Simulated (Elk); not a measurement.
# TiRh3 (Pm-3m) in Elk: reference runs, part 2 of 2

Elk 11.2.3 (patched build). Earlier steps stand in the parts before.

## (3) Single point, PBEsol (atoms moved at random, drawn with an rms of 0.05 Å)

Contents of elk.in:

```
tasks
  0

xctype
  22

rgkmax
  8.0

gmaxvr
  14.0

lmaxapw
  10

lmaxo
  10

nrmtscf
  1.5

nempty
  8

epspot
  1e-06

epsengy
  1e-05

maxscl
  120

stype
  3

swidth
  0.001837466

tforce
  .true.

sppath
  './'

avec
  7.22253324832 0.00000000000 0.00000000000
  0.00000000000 7.22253324832 0.00000000000
  0.00000000000 0.00000000000 7.22253324832

atoms
  2
  'Rh.in'
  3
  0.5011620000 0.4873620000 0.0017490000   0.000 0.000 0.000
  0.4964570000 0.0033100000 0.4978700000   0.000 0.000 0.000
  -0.0073280000 0.4949750000 0.5033580000   0.000 0.000 0.000
  'Ti.in'
  1
  -0.0024260000 -0.0027370000 0.0040740000   0.000 0.000 0.000

ngridk
  7 7 7
```

Contents of Rh.in:

```
 'Rh'                                       : spsymb
 'rhodium'                                  : spname
  -45.0000                                  : spzn
   187585.2511                              : spmass
  0.298142E-06    2.3400    45.1320    600    : rminsp, rmt, rmaxsp, nrmt
  15                                        : nstsp
   1   0   1   2.00000  T                   : nsp, lsp, ksp, occsp, spcore
   2   0   1   2.00000  T
   2   1   1   2.00000  T
   2   1   2   4.00000  T
   3   0   1   2.00000  T
   3   1   1   2.00000  T
   3   1   2   4.00000  T
   3   2   2   4.00000  T
   3   2   3   6.00000  T
   4   0   1   2.00000  F
   4   1   1   2.00000  F
   4   1   2   4.00000  F
   4   2   2   4.00000  F
   4   2   3   4.00000  F
   5   0   1   1.00000  F
   1                                        : apword
    0.1500   0  F                           : apwe0, apwdm, apwve
   0                                        : nlx
   6                                        : nlorb
   0   2                                    : lorbl, lorbord
    0.1500   0  F                           : lorbe0, lorbdm, lorbve
    0.1500   1  F
   1   2                                    : lorbl, lorbord
    0.1500   0  F                           : lorbe0, lorbdm, lorbve
    0.1500   1  F
   2   2                                    : lorbl, lorbord
    0.1500   0  F                           : lorbe0, lorbdm, lorbve
    0.1500   1  F
   0   2                                    : lorbl, lorbord
    0.1500   0  F                           : lorbe0, lorbdm, lorbve
   -3.0301   0  T
   1   2                                    : lorbl, lorbord
    0.1500   0  F                           : lorbe0, lorbdm, lorbve
   -1.8089   0  T
   2   2                                    : lorbl, lorbord
    0.1500   0  F                           : lorbe0, lorbdm, lorbve
   -0.2190   0  T
```

Contents of Ti.in:

```
 'Ti'                                       : spsymb
 'titanium'                                 : spname
  -22.0000                                  : spzn
   87256.20317                              : spmass
  0.426401E-06    2.1600    49.1981    500    : rminsp, rmt, rmaxsp, nrmt
   9                                        : nstsp
   1   0   1   2.00000  T                   : nsp, lsp, ksp, occsp, spcore
   2   0   1   2.00000  T
   2   1   1   2.00000  T
   2   1   2   4.00000  T
   3   0   1   2.00000  F
   3   1   1   2.00000  F
   3   1   2   4.00000  F
   3   2   2   2.00000  F
   4   0   1   2.00000  F
   1                                        : apword
    0.1500   0  F                           : apwe0, apwdm, apwve
   0                                        : nlx
   5                                        : nlorb
   0   2                                    : lorbl, lorbord
    0.1500   0  F                           : lorbe0, lorbdm, lorbve
    0.1500   1  F
   1   2                                    : lorbl, lorbord
    0.1500   0  F                           : lorbe0, lorbdm, lorbve
    0.1500   1  F
   2   2                                    : lorbl, lorbord
    0.1500   0  F                           : lorbe0, lorbdm, lorbve
    0.1500   1  F
   0   2                                    : lorbl, lorbord
    0.1500   0  F                           : lorbe0, lorbdm, lorbve
   -2.2872   0  T
   1   2                                    : lorbl, lorbord
    0.1500   0  F                           : lorbe0, lorbdm, lorbve
   -1.4164   0  T
```

Potentials or basis: APW+lo.

The run is started by

```bash
OMP_NUM_THREADS=4 elk
```

INFO.OUT:

```text
┌─────────────────────────┐
│ Elk code version 11.2.3 │
└─────────────────────────┘

All units are atomic (Hartree, Bohr, etc.)

┌─────────────────────────────────────────────────┐
│ Ground-state run starting from atomic densities │
└─────────────────────────────────────────────────┘

Lattice vectors :
   7.222533248       0.000000000       0.000000000
   0.000000000       7.222533248       0.000000000
   0.000000000       0.000000000       7.222533248

Reciprocal lattice vectors :
  0.8699420399       0.000000000       0.000000000
   0.000000000      0.8699420399       0.000000000
   0.000000000       0.000000000      0.8699420399

Unit cell volume      :    376.7633496
Brillouin zone volume :   0.6583713987

Muffin-tin inner radius fraction :   0.1000000000E-01

Nuclei treated as point charges

Species : 1 (Rh)
 parameters loaded from : Rh.in
 name : rhodium
 nuclear charge    :   -45.00000000
 electronic charge :    45.00000000
 atomic mass :    187585.2511
 muffin-tin radius :    2.340000000
 number of radial points in muffin-tin :    897
 inner part over the whole radius :   0.9897617456E-02
 number on inner part of muffin-tin    :    643
 approximate nuclear radius :   0.8524867730E-04
 number of mesh points to nuclear radius :    335
 atomic positions (lattice), magnetic fields (Cartesian) :
  1 :   0.50358800  0.49009900  0.99767500    0.00000000  0.00000000  0.00000000
  2 :   0.49888300  0.00604700  0.49379600    0.00000000  0.00000000  0.00000000
  3 :   0.99509800  0.49771200  0.49928400    0.00000000  0.00000000  0.00000000

Species : 2 (Ti)
 parameters loaded from : Ti.in
 name : titanium
 nuclear charge    :   -22.00000000
 electronic charge :    22.00000000
 atomic mass :    87256.20317
 muffin-tin radius :    2.160000000
 number of radial points in muffin-tin :    749
 inner part over the whole radius :   0.9877669481E-02
 number on inner part of muffin-tin    :    531
 approximate nuclear radius :   0.6805665174E-04
 number of mesh points to nuclear radius :    260
 atomic positions (lattice), magnetic fields (Cartesian) :
  1 :   0.00000000  0.00000000  0.00000000    0.00000000  0.00000000  0.00000000

Total number of atoms per unit cell :    4
Total muffin-tin volume :    203.2250546
 ratio of muffin-tin to unit cell volume :   0.5393970906

Spin treatment :
 spin-unpolarised

Number of Bravais lattice symmetries :   48
Number of crystal symmetries         :    1
Crystal has no inversion symmetry
Complex Hermitian eigensolver will be used

k-point grid :      7     7     7
k-point offset :    0.000000000       0.000000000       0.000000000
k-point set is reduced with full crystal symmetry group
Total number of k-points :      343

Muffin-tin radius times maximum |G+k| :    8.000000000
 using average radius
Maximum |G+k| for APW functions       :    3.485838780
Maximum (1/2)|G+k|²                   :    6.075536000
Maximum |G| for potential and density :    14.00000000
[... 55 lines left out ...]
 core electron kinetic       :      15293.168615965
 Coulomb                     :     -30546.479894045
 Coulomb potential           :     -24291.437524501
 nuclear-nuclear             :     -2017.3143401710
 electron-nuclear            :     -32826.752535577
 Madelung                    :     -18400.761131794
 xc potential                :     -564.38664857914
 exchange                    :     -440.26933065913
 correlation                 :     -9.2524532742541
 electron entropic           :    -0.79214152863205E-03
 total energy                :     -15202.810523312
[... 10 lines left out ...]
 core                        :    94.00000000
 valence                     :    63.00000000
 interstitial                :    8.089027432
 muffin-tins (core leakage)
  species : 1 (Rh)
   atom 1                    :    42.83804195     ( -0.9812391681E-06)
   atom 2                    :    42.83672027     ( -0.9812404755E-06)
   atom 3                    :    42.83677814     ( -0.9812523274E-06)
  species : 2 (Ti)
   atom 1                    :    20.39943220     ( -0.7286393160E-06)
 total in muffin-tins        :    148.9109726
 total calculated charge     :    157.0000051
 total charge                :    157.0000000
 error                       :   0.5103995989E-05

┌─────────────────┐
│ Loop number : 2 │
└─────────────────┘

Energies :
 Fermi                       :     0.29145734314178
 sum of occupied eigenvalues :     -9062.8488559674
 electron kinetic            :      15794.029707296
 core electron kinetic       :      15293.361042170
 Coulomb                     :     -30547.335663505
 Coulomb potential           :     -24290.435541112
 nuclear-nuclear             :     -2017.3143401710
 electron-nuclear            :     -32829.508167718
 Madelung                    :     -18402.117892949
 xc potential                :     -566.44302215082
 exchange                    :     -440.32166872710
 correlation                 :     -9.2526667838662
 electron entropic           :    -0.80849817928984E-03
 total energy                :     -15202.881100219
[... 10 lines left out ...]
 core                        :    94.00000000
 valence                     :    63.00000000
 interstitial                :    8.053454782
 muffin-tins (core leakage)
  species : 1 (Rh)
   atom 1                    :    42.87205112     ( -0.9815998645E-06)
   atom 2                    :    42.87104384     ( -0.9816015023E-06)
   atom 3                    :    42.87086453     ( -0.9816126045E-06)
  species : 2 (Ti)
   atom 1                    :    20.33258573     ( -0.7286360546E-06)
 total in muffin-tins        :    148.9465452
 total calculated charge     :    157.0000051
 total charge                :    157.0000000
 error                       :   0.5054169748E-05

RMS change in Kohn-Sham potential (target) :   0.2362807171     (  0.1000000000E-05)
Absolute change in total energy (target)   :   0.7057690650E-01 (  0.1000000000E-04)

[... 17 loops left out; their totals and residuals stand in TOTENERGY.OUT and RMSDVS.OUT ...]

┌──────────────────┐
│ Loop number : 20 │
└──────────────────┘

Energies :
 Fermi                       :     0.42384143770389
 sum of occupied eigenvalues :     -9048.0966938915
 electron kinetic            :      15815.430342323
 core electron kinetic       :      15293.623763652
 Coulomb                     :     -30566.131736632
 Coulomb potential           :     -24271.101658944
 nuclear-nuclear             :     -2017.3143401710
 electron-nuclear            :     -32887.627360016
 Madelung                    :     -18430.580907160
 xc potential                :     -592.42537727028
 exchange                    :     -441.73558989442
 correlation                 :     -9.2549796099468
 electron entropic           :    -0.11972824048396E-02
 total energy                :     -15201.693161096
[... 10 lines left out ...]
 core                        :    94.00000000
 valence                     :    63.00000000
 interstitial                :    7.022989397
 muffin-tins (core leakage)
  species : 1 (Rh)
   atom 1                    :    43.37626924     ( -0.9896191351E-06)
   atom 2                    :    43.37616416     ( -0.9896194904E-06)
   atom 3                    :    43.37493466     ( -0.9896286990E-06)
  species : 2 (Ti)
   atom 1                    :    19.84964254     ( -0.7289762589E-06)
 total in muffin-tins        :    149.9770106
 total calculated charge     :    157.0000043
 total charge                :    157.0000000
 error                       :   0.4273609647E-05

RMS change in Kohn-Sham potential (target) :   0.3989194902E-06 (  0.1000000000E-05)
Absolute change in total energy (target)   :   0.2155466063E-05 (  0.1000000000E-04)

Convergence targets achieved

┌──────────────────┐
│ Loop number : 21 │
└──────────────────┘

Energies :
 Fermi                       :     0.42384121688269
 sum of occupied eigenvalues :     -9048.0967123144
 electron kinetic            :      15815.430307978
 core electron kinetic       :      15293.623757634
 Coulomb                     :     -30566.131717595
 Coulomb potential           :     -24271.101682166
 nuclear-nuclear             :     -2017.3143401710
 electron-nuclear            :     -32887.627297780
 Madelung                    :     -18430.580876512
 xc potential                :     -592.42533812626
 exchange                    :     -441.73558874925
 correlation                 :     -9.2549796077475
 electron entropic           :    -0.11972833627212E-02
 total energy                :     -15201.693175257
[... 10 lines left out ...]
 core                        :    94.00000000
 valence                     :    63.00000000
 interstitial                :    7.022990150
 muffin-tins (core leakage)
  species : 1 (Rh)
   atom 1                    :    43.37626974     ( -0.9896216291E-06)
   atom 2                    :    43.37616186     ( -0.9896192452E-06)
   atom 3                    :    43.37493379     ( -0.9896299638E-06)
  species : 2 (Ti)
   atom 1                    :    19.84964446     ( -0.7289761541E-06)
 total in muffin-tins        :    149.9770098
 total calculated charge     :    157.0000043
 total charge                :    157.0000000
 error                       :   0.4273607118E-05

┌──────────────────────────────┐
│ Self-consistent loop stopped │
└──────────────────────────────┘

Wrote STATE.OUT

Warning : forces can be off the total's slope at a low rgkmax or by a GGA

Forces :
 species :    1 (Rh)
  atom :    1
   Hellmann-Feynman          :    -0.03036042    0.08283322   -0.00371332
   IBS                       :     0.02584723   -0.07391905    0.00288292
   total force               :    -0.00451320    0.00891417   -0.00083041
   total magnitude           :     0.01002601
  atom :    2
   Hellmann-Feynman          :     0.00470537   -0.04588983    0.04697602
   IBS                       :    -0.00555823    0.03583716   -0.04373595
   total force               :    -0.00085286   -0.01005267    0.00324007
   total magnitude           :     0.01059630
  atom :    3
   Hellmann-Feynman          :     0.02051659    0.01901255   -0.00262365
   IBS                       :    -0.01530985   -0.01608334    0.00154180
   total force               :     0.00520675    0.00292921   -0.00108185
   total magnitude           :     0.00607132
 species :    2 (Ti)
  atom :    1
   Hellmann-Feynman          :     0.00116920   -0.01019644   -0.00713855
   IBS                       :    -0.00100989    0.00840573    0.00581074
   total force               :     0.00015931   -0.00179071   -0.00132781
   total magnitude           :     0.00223497
```

Wall time 8.1 min (4 threads of Arm Neoverse V2, shared host); peak memory 0.39 GiB.

What came out:

| Property | Result |
| --- | --- |
| Free energy | -413659.1446 eV |
| Largest force | 0.545 eV/Å |
| Band gap on the k mesh | none (metal or under the smearing width) |
| Density of states at the Fermi level | 3.86 states/eV per cell |

Forces on the atoms (eV/Å):
```
Rh  -0.232  0.458 -0.043
Rh  -0.044 -0.517  0.167
Rh   0.268  0.151 -0.056
Ti   0.008 -0.092 -0.068
```

Caveat: forces at this basis size can be off by some per cent.
